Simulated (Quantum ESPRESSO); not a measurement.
# CoCN (R3m) in Quantum ESPRESSO: equation of state

Aim: energy against volume of CoCN in PBE, for its equilibrium volume and stiffness.

All numbers are computed with Quantum ESPRESSO 7.5; they aren't measurements. Logs are shortened: lines on timing, memory, paths and dates and some standing lists are left out, and cuts for length are marked.

### 1 Starting point

It takes space group R3m (No. 160, trigonal). The conventional cell has a = 2.804 Å, b = 2.804 Å, c = 10.821 Å, α = 90.00°, β = 90.00°, γ = 120.00°. Around Co (site symmetry 3m) lie 3 N at 1.99 Å and 3 C at 2.00 Å. N (site symmetry 3m) is surrounded by 1 C at 1.27 Å. C (site symmetry 3m) is surrounded by 1 N at 1.27 Å.

The cell comes from a database or a generator and needn't be the stable form of this composition.

### 2 Single point, PBE, collinear spin, ferromagnetic start, 7.70 Å³/atom

The input, pw.in:

```
&CONTROL
  calculation = 'scf'
  prefix = 'pwscf'
  outdir = './tmp'
  pseudo_dir = './pseudo'
  tstress = .true.
  disk_io = 'nowf'
/
&SYSTEM
  ibrav = 0
  nat = 3
  ntyp = 3
  ecutwfc = 60
  ecutrho = 480
  nbnd = 23
  occupations = 'smearing'
  smearing = 'fd'
  degauss = 0.00367493
  nspin = 2
  starting_magnetization(1) = 0.1176
  starting_magnetization(2) = 0
  starting_magnetization(3) = 0
/
&ELECTRONS
  conv_thr = 6d-10
  electron_maxstep = 120
  mixing_beta = 0.3
/
ATOMIC_SPECIES
Co    58.9332 Co_pbe_v1.2.uspp.F.UPF
N     14.0070 N.pbe-n-radius_5.UPF
C     12.0110 C.pbe-n-kjpaw_psl.1.0.0.UPF
CELL_PARAMETERS angstrom
   1.3733681947    0.7929144969    3.5334041227
  -1.3733681947    0.7929144969    3.5334041227
   0.0000000000   -1.5858289938    3.5334041227
ATOMIC_POSITIONS crystal
Co     0.0025050000    0.0025050000    0.0025050000
N      0.5618340000    0.5618340000    0.5618340000
C      0.4448776700    0.4448776700    0.4448776700
K_POINTS automatic
11 11 11 0 0 0
```

Potentials or basis: SSSP 1.3 efficiency PBE.

Launch:

```bash
$ OMP_NUM_THREADS=1 mpirun -n 2 pw.x -nk 2 -in pw.in > pw.out
```

pw.out:

```text
This program is part of the open-source Quantum ESPRESSO suite
     for quantum simulation of materials; please cite
         "P. Giannozzi et al., J. Phys.:Condens. Matter 21 395502 (2009);
         "P. Giannozzi et al., J. Phys.:Condens. Matter 29 465901 (2017);
         "P. Giannozzi et al., J. Chem. Phys. 152 154105 (2020);
     in publications or presentations arising from this work. More details at

     file C.pbe-n-kjpaw_psl.1.0.0.UPF: wavefunction(s)  2S 2P renormalized
     Message from routine setup:
     using ibrav=0 with symmetry is DISCOURAGED, use correct ibrav instead
[... 6 lines left out ...]
     --------------------
     sticks:   dense  smooth     PW     G-vecs:    dense   smooth      PW
     Sum        1361     677    229                27677     9789    1945

     Using Slab Decomposition

     bravais-lattice index     =            0
     lattice parameter (alat)  =       7.3188  a.u.
     unit-cell volume          =     155.7954 (a.u.)^3
     number of atoms/cell      =            3
     number of atomic types    =            3
     number of electrons       =        26.00
     number of Kohn-Sham states=           23
     kinetic-energy cutoff     =      60.0000  Ry
     charge density cutoff     =     480.0000  Ry
     scf convergence threshold =      6.0E-10
     mixing beta               =       0.3000
     number of iterations used =            8  plain     mixing
     Exchange-correlation= SLA  PW   PBX  PBC
                           (   1   4   3   4   0   0   0)

     celldm(1)=   7.318829  celldm(2)=   0.000000  celldm(3)=   0.000000
     celldm(4)=   0.000000  celldm(5)=   0.000000  celldm(6)=   0.000000

     crystal axes: (cart. coord. in units of alat)
               a(1) = (   0.354605   0.204731   0.912327 )
               a(2) = (  -0.354605   0.204731   0.912327 )
               a(3) = (   0.000000  -0.409462   0.912327 )

     reciprocal axes: (cart. coord. in units 2 pi/alat)
               b(1) = (  1.410021  0.814076  0.365366 )
               b(2) = ( -1.410021  0.814076  0.365366 )
               b(3) = ( -0.000000 -1.628153  0.365366 )

     PseudoPot. # 1 for Co read from file:
     Co_pbe_v1.2.uspp.F.UPF
     Pseudo is Ultrasoft + core correction, Zval = 17.0
     Generated by new atomic code, or converted to UPF format
     Using radial grid of  863 points,  6 beta functions with:
                l(1) =   0
                l(2) =   0
                l(3) =   1
                l(4) =   1
                l(5) =   2
                l(6) =   2
     Q(r) pseudized with  8 coefficients,  rinner =    1.200   1.200   1.200
                                                       1.200   1.200

     PseudoPot. # 2 for N  read from file:
     N.pbe-n-radius_5.UPF
     Pseudo is Ultrasoft + core correction, Zval =  5.0
     Generated using "atomic" code by A. Dal Corso  v.5.1
     Using radial grid of 1085 points,  4 beta functions with:
                l(1) =   0
                l(2) =   0
                l(3) =   1
                l(4) =   1
     Q(r) pseudized with 0 coefficients

     PseudoPot. # 3 for C  read from file:
     C.pbe-n-kjpaw_psl.1.0.0.UPF
     Pseudo is Projector augmented-wave + core cor, Zval =  4.0
     Generated using "atomic" code by A. Dal Corso  v.5.1
     Shape of augmentation charge: PSQ
     Using radial grid of 1073 points,  4 beta functions with:
                l(1) =   0
                l(2) =   0
                l(3) =   1
                l(4) =   1
     Q(r) pseudized with 0 coefficients

     atomic species   valence    mass     pseudopotential
     Co               17.00    58.93320     Co( 1.00)
     N                 5.00    14.00700     N ( 1.00)
     C                 4.00    12.01100     C ( 1.00)

     Starting magnetic structure
     atomic species   magnetization
     Co              0.118
     N               0.000
     C               0.000

      6 Sym. Ops. (no inversion) found

   Cartesian axes

     site n.     atom                  positions (alat units)
         1        Co     tau(   1) = (   0.0000000   0.0000000   0.0068561  )
         2        N      tau(   2) = (  -0.0000000   0.0000000   1.5377292  )
         3        C      tau(   3) = (  -0.0000000   0.0000000   1.2176219  )

     number of k points=   146  Fermi-Dirac smearing, width (Ry)=  0.0037

     Number of k-points >= 100: set verbosity='high' to print them.

     Dense  grid:    27677 G-vectors     FFT dimensions: (  54,  54,  54)

     Smooth grid:     9789 G-vectors     FFT dimensions: (  40,  40,  40)

     Check: negative core charge=   -0.000014
     Generating pointlists ...
     new r_m :   0.2079 (alat units)  1.5214 (a.u.) for type    1
     new r_m :   0.1320 (alat units)  0.9664 (a.u.) for type    2
     new r_m :   0.1320 (alat units)  0.9664 (a.u.) for type    3

     Initial potential from superposition of free atoms

     starting charge      24.9999, renormalised to      26.0000
[... 51 lines left out ...]

     total magnetization       =     0.56 Bohr mag/cell
     absolute magnetization    =     0.68 Bohr mag/cell

     iteration #  6     ecut=    60.00 Ry     beta= 0.30
     Davidson diagonalization with overlap
     ethr =  3.64E-05,  avg # of iterations =  1.8

     total energy              =    -337.03360992 Ry
     estimated scf accuracy    <       0.00848066 Ry

     total magnetization       =     0.42 Bohr mag/cell
     absolute magnetization    =     0.54 Bohr mag/cell

     iteration #  7     ecut=    60.00 Ry     beta= 0.30
     Davidson diagonalization with overlap
     ethr =  3.26E-05,  avg # of iterations =  1.0

     total energy              =    -337.03682886 Ry
     estimated scf accuracy    <       0.00344044 Ry

     total magnetization       =     0.15 Bohr mag/cell
     absolute magnetization    =     0.27 Bohr mag/cell

     iteration #  8     ecut=    60.00 Ry     beta= 0.30
     Davidson diagonalization with overlap
     ethr =  1.32E-05,  avg # of iterations =  1.6

     total energy              =    -337.03648393 Ry
     estimated scf accuracy    <       0.01230140 Ry

     total magnetization       =     0.05 Bohr mag/cell
     absolute magnetization    =     0.12 Bohr mag/cell

     iteration #  9     ecut=    60.00 Ry     beta= 0.30
     Davidson diagonalization with overlap
     ethr =  1.32E-05,  avg # of iterations =  1.5

     total energy              =    -337.03823224 Ry
     estimated scf accuracy    <       0.00022543 Ry

     total magnetization       =    -0.00 Bohr mag/cell
     absolute magnetization    =     0.02 Bohr mag/cell

     iteration # 10     ecut=    60.00 Ry     beta= 0.30
     Davidson diagonalization with overlap
     ethr =  8.67E-07,  avg # of iterations =  1.6

     total energy              =    -337.03823273 Ry
     estimated scf accuracy    <       0.00010084 Ry

     total magnetization       =     0.00 Bohr mag/cell
     absolute magnetization    =     0.02 Bohr mag/cell

     iteration # 11     ecut=    60.00 Ry     beta= 0.30
     Davidson diagonalization with overlap
     ethr =  3.88E-07,  avg # of iterations =  1.5

     total energy              =    -337.03826273 Ry
     estimated scf accuracy    <       0.00000775 Ry

     total magnetization       =    -0.00 Bohr mag/cell
     absolute magnetization    =     0.00 Bohr mag/cell

     iteration # 12     ecut=    60.00 Ry     beta= 0.30
     Davidson diagonalization with overlap
     ethr =  2.98E-08,  avg # of iterations =  1.0

     total energy              =    -337.03826283 Ry
     estimated scf accuracy    <       0.00000207 Ry

     total magnetization       =    -0.00 Bohr mag/cell
     absolute magnetization    =     0.00 Bohr mag/cell

     iteration # 13     ecut=    60.00 Ry     beta= 0.30
     Davidson diagonalization with overlap
     ethr =  7.95E-09,  avg # of iterations =  1.5

     total energy              =    -337.03826371 Ry
     estimated scf accuracy    <       0.00000206 Ry

     total magnetization       =    -0.00 Bohr mag/cell
     absolute magnetization    =     0.00 Bohr mag/cell

     iteration # 14     ecut=    60.00 Ry     beta= 0.30
     Davidson diagonalization with overlap
     ethr =  7.93E-09,  avg # of iterations =  1.0

     total energy              =    -337.03826417 Ry
     estimated scf accuracy    <       0.00000002 Ry

     total magnetization       =    -0.00 Bohr mag/cell
     absolute magnetization    =     0.00 Bohr mag/cell

     iteration # 15     ecut=    60.00 Ry     beta= 0.30
     Davidson diagonalization with overlap
     ethr =  8.90E-11,  avg # of iterations =  2.0

     total energy              =    -337.03826420 Ry
     estimated scf accuracy    <       0.00000002 Ry

     total magnetization       =     0.00 Bohr mag/cell
     absolute magnetization    =     0.00 Bohr mag/cell

     iteration # 16     ecut=    60.00 Ry     beta= 0.30
     Davidson diagonalization with overlap
     ethr =  5.94E-11,  avg # of iterations =  1.6

     total energy              =    -337.03826421 Ry
     estimated scf accuracy    <          1.5E-09 Ry

     total magnetization       =    -0.00 Bohr mag/cell
     absolute magnetization    =     0.00 Bohr mag/cell

     iteration # 17     ecut=    60.00 Ry     beta= 0.30
     Davidson diagonalization with overlap
     ethr =  5.78E-12,  avg # of iterations =  1.6

     Magnetic moment per site  (integrated on atomic sphere of radius R)
     atom   1 (R=0.208)  charge= 14.3295  magn= -0.0000
     atom   2 (R=0.132)  charge=  2.0884  magn=  0.0000
     atom   3 (R=0.132)  charge=  1.1872  magn= -0.0000

     End of self-consistent calculation

     Number of k-points >= 100: set verbosity='high' to print the bands.

     the Fermi energy is    14.8349 ev

!    total energy              =    -337.03826421 Ry
     estimated scf accuracy    <          1.8E-10 Ry
     smearing contrib. (-TS)   =      -0.00050412 Ry
     internal energy E=F+TS    =    -337.03776009 Ry

     The total energy is F=E-TS. E is the sum of the following terms:
     one-electron contribution =    -191.31098670 Ry
     hartree contribution      =     111.74254012 Ry
     xc contribution           =     -42.80341466 Ry
     ewald contribution        =    -208.49175857 Ry
     one-center paw contrib.   =      -6.17414028 Ry

     total magnetization       =     0.00 Bohr mag/cell
     absolute magnetization    =     0.00 Bohr mag/cell

     convergence has been achieved in  17 iterations

     Computing stress (Cartesian axis) and pressure

          total   stress  (Ry/bohr**3)                   (kbar)     P=      183.24
   0.00085315  -0.00000000   0.00000000          125.50       -0.00        0.00
   0.00000000   0.00085315   0.00000000            0.00      125.50        0.00
  -0.00000000  -0.00000000   0.00203071           -0.00       -0.00      298.73

=------------------------------------------------------------------------------=
   JOB DONE.
=------------------------------------------------------------------------------=
```

It took 3.3 min on 2 MPI ranks of Intel Xeon Platinum 8259CL at 2.50GHz (Skylake/Cascade Lake), shared host; peak memory 0.38 GiB.

Results:

- Free energy: -4585.6392 eV
- Pressure: 18.3 GPa
- Band gap on the k mesh: none (metal or under the smearing width)
- Net moment: 0.00 μB per cell
- Absolute moment: 0.00 μB per cell
- Valence electrons inside the program's atomic spheres: Co 14.33; N 2.09; C 1.19

Caveat: the starting moments collapsed, and a magnetic state may lie lower.

### 3 Single point, PBE, collinear spin, ferromagnetic start, 7.86 Å³/atom

Changes to pw.in since step 2:

```diff
@@ -33,5 +33,5 @@
 CELL_PARAMETERS angstrom
-   1.3733681947    0.7929144969    3.5334041227
-  -1.3733681947    0.7929144969    3.5334041227
-   0.0000000000   -1.5858289938    3.5334041227
+   1.3830401204    0.7984985858    3.5582880702
+  -1.3830401204    0.7984985858    3.5582880702
+   0.0000000000   -1.5969971716    3.5582880702
 ATOMIC_POSITIONS crystal
```

Potentials or basis: SSSP 1.3 efficiency PBE.

Launch:

```bash
$ OMP_NUM_THREADS=1 mpirun -n 2 pw.x -nk 2 -in pw.in > pw.out
```

Wall time 3.3 min (2 MPI ranks of Intel Xeon Platinum 8259CL at 2.50GHz (Skylake/Cascade Lake), shared host); peak memory 0.38 GiB.

Results (log left out):

- Free energy: -4585.6848 eV
- Pressure: 11.0 GPa
- Band gap on the k mesh: none (metal or under the smearing width)
- Net moment: 0.00 μB per cell
- Absolute moment: 0.00 μB per cell
- Valence electrons inside the program's atomic spheres: Co 14.36; N 2.11; C 1.20

Caveat: the starting moments collapsed, and a magnetic state may lie lower.

### 4 Single point, PBE, collinear spin, ferromagnetic start, 8.02 Å³/atom

Changes to pw.in since step 3:

```diff
@@ -33,5 +33,5 @@
 CELL_PARAMETERS angstrom
-   1.3830401204    0.7984985858    3.5582880702
-  -1.3830401204    0.7984985858    3.5582880702
-   0.0000000000   -1.5969971716    3.5582880702
+   1.3925786295    0.8040056466    3.5828287634
+  -1.3925786295    0.8040056466    3.5828287634
+   0.0000000000   -1.6080112932    3.5828287634
 ATOMIC_POSITIONS crystal
```

Launch:

```bash
$ OMP_NUM_THREADS=1 mpirun -n 2 pw.x -nk 2 -in pw.in > pw.out
```

Wall time 3.2 min (2 MPI ranks of Intel Xeon Platinum 8259CL at 2.50GHz (Skylake/Cascade Lake), shared host); peak memory 0.38 GiB.

Results (log left out):

```
Free energy                                           : -4585.7091 eV
Pressure                                              : 4.4 GPa
Band gap on the k mesh                                : none (metal or under the smearing width)
Net moment                                            : 0.00 μB per cell
Absolute moment                                       : 0.00 μB per cell
Valence electrons inside the program's atomic spheres : Co 14.39; N 2.13; C 1.21
```

Caveat: the starting moments collapsed, and a magnetic state may lie lower.

### 5 Single point, PBE, collinear spin, ferromagnetic start, 8.19 Å³/atom

Changes to pw.in since step 4:

```diff
@@ -33,5 +33,5 @@
 CELL_PARAMETERS angstrom
-   1.3925786295    0.8040056466    3.5828287634
-  -1.3925786295    0.8040056466    3.5828287634
-   0.0000000000   -1.6080112932    3.5828287634
+   1.4019882300    0.8094382820    3.6070378002
+  -1.4019882300    0.8094382820    3.6070378002
+   0.0000000000   -1.6188765640    3.6070378002
 ATOMIC_POSITIONS crystal
```

Launch:

```bash
$ OMP_NUM_THREADS=1 mpirun -n 2 pw.x -nk 2 -in pw.in > pw.out
```

Wall time 3.7 min (2 MPI ranks of Intel Xeon Platinum 8259CL at 2.50GHz (Skylake/Cascade Lake), shared host); peak memory 0.38 GiB.

The run converged. Its results:

| Quantity | Value |
| --- | --- |
| Free energy | -4585.7141 eV |
| Pressure | -1.5 GPa |
| Band gap on the k mesh | none (metal or under the smearing width) |
| Net moment | 0.00 μB per cell |
| Absolute moment | 0.00 μB per cell |
| Valence electrons inside the program's atomic spheres | Co 14.41; N 2.15; C 1.22 |

Caveat: the starting moments collapsed, and a magnetic state may lie lower.

### 6 Single point, PBE, collinear spin, ferromagnetic start, 8.35 Å³/atom

Changes to pw.in since step 5:

```diff
@@ -33,5 +33,5 @@
 CELL_PARAMETERS angstrom
-   1.4019882300    0.8094382820    3.6070378002
-  -1.4019882300    0.8094382820    3.6070378002
-   0.0000000000   -1.6188765640    3.6070378002
+   1.4112731909    0.8147989566    3.6309261639
+  -1.4112731909    0.8147989566    3.6309261639
+   0.0000000000   -1.6295979133    3.6309261639
 ATOMIC_POSITIONS crystal
```

Potentials or basis: SSSP 1.3 efficiency PBE.

Launch:

```bash
$ OMP_NUM_THREADS=1 mpirun -n 2 pw.x -nk 2 -in pw.in > pw.out
```

Wall time 3.6 min (2 MPI ranks of Intel Xeon Platinum 8259CL at 2.50GHz (Skylake/Cascade Lake), shared host); peak memory 0.4 GiB.

It converged, with:

- Free energy: -4585.7019 eV
- Pressure: -6.9 GPa
- Band gap on the k mesh: none (metal or under the smearing width)
- Net moment: 0.00 μB per cell
- Absolute moment: 0.00 μB per cell
- Valence electrons inside the program's atomic spheres: Co 14.44; N 2.17; C 1.23

Caveat: the starting moments collapsed, and a magnetic state may lie lower.

### 7 Single point, PBE, collinear spin, ferromagnetic start, 8.51 Å³/atom

Changes to pw.in since step 6:

```diff
@@ -33,5 +33,5 @@
 CELL_PARAMETERS angstrom
-   1.4112731909    0.8147989566    3.6309261639
-  -1.4112731909    0.8147989566    3.6309261639
-   0.0000000000   -1.6295979133    3.6309261639
+   1.4204375593    0.8200900072    3.6545042672
+  -1.4204375593    0.8200900072    3.6545042672
+   0.0000000000   -1.6401800144    3.6545042672
 ATOMIC_POSITIONS crystal
```

Launch:

```bash
$ OMP_NUM_THREADS=1 mpirun -n 2 pw.x -nk 2 -in pw.in > pw.out
```

It took 4 min on 2 MPI ranks of Intel Xeon Platinum 8259CL at 2.50GHz (Skylake/Cascade Lake), shared host; peak memory 0.4 GiB.

It converged, with:

```yaml
Free_energy: -4585.6743 eV
Pressure: -11.7 GPa
Band_gap_on_the_k_mesh: none (metal or under the smearing width)
Net_moment: 0.00 μB per cell
Absolute_moment: 0.00 μB per cell
Valence_electrons_inside_the_program's_atomic_spheres: Co 14.47; N 2.19; C 1.25
```

Caveat: the starting moments collapsed, and a magnetic state may lie lower.

### 8 Single point, PBE, collinear spin, ferromagnetic start, 8.68 Å³/atom

Changes to pw.in since step 7:

```diff
@@ -33,5 +33,5 @@
 CELL_PARAMETERS angstrom
-   1.4204375593    0.8200900072    3.6545042672
-  -1.4204375593    0.8200900072    3.6545042672
-   0.0000000000   -1.6401800144    3.6545042672
+   1.4294851762    0.8253136513    3.6777819920
+  -1.4294851762    0.8253136513    3.6777819920
+   0.0000000000   -1.6506273026    3.6777819920
 ATOMIC_POSITIONS crystal
```

Launch:

```bash
$ OMP_NUM_THREADS=1 mpirun -n 2 pw.x -nk 2 -in pw.in > pw.out
```

Run time: 4.5 min. Hardware: 2 MPI ranks of Intel Xeon Platinum 8259CL at 2.50GHz (Skylake/Cascade Lake), shared host; peak memory 0.4 GiB.

Results (log left out):

```yaml
Free_energy: -4585.6327 eV
Pressure: -15.9 GPa
Band_gap_on_the_k_mesh: none (metal or under the smearing width)
Net_moment: 0.00 μB per cell
Absolute_moment: 0.00 μB per cell
Valence_electrons_inside_the_program's_atomic_spheres: Co 14.49; N 2.21; C 1.26
```

Caveat: the starting moments collapsed, and a magnetic state may lie lower.

### 9 Equation of state, PBE, collinear spin, ferromagnetic start

Potentials or basis: SSSP 1.3 efficiency PBE.

No new run: the results of the series are fitted here.

Results:

```
Equilibrium volume                        : 8.15 Å³/atom
Bulk modulus at fixed shape and positions : 286 GPa
Pressure derivative of the bulk modulus   : 4.4
```

Energy against volume, from the lowest point:
| volume (Å³/atom) | energy (meV/atom) |
| --- | --- |
| 7.695 | 24.97 |
| 7.859 | 9.77 |
| 8.023 | 1.69 |
| 8.187 | 0.00 |
| 8.350 | 4.06 |
| 8.514 | 13.28 |
| 8.678 | 27.12 |

Caveat: the cell was scaled at fixed shape and fractional positions, which overstates the stiffness of a crystal with free parameters, most of all of layers and chains.
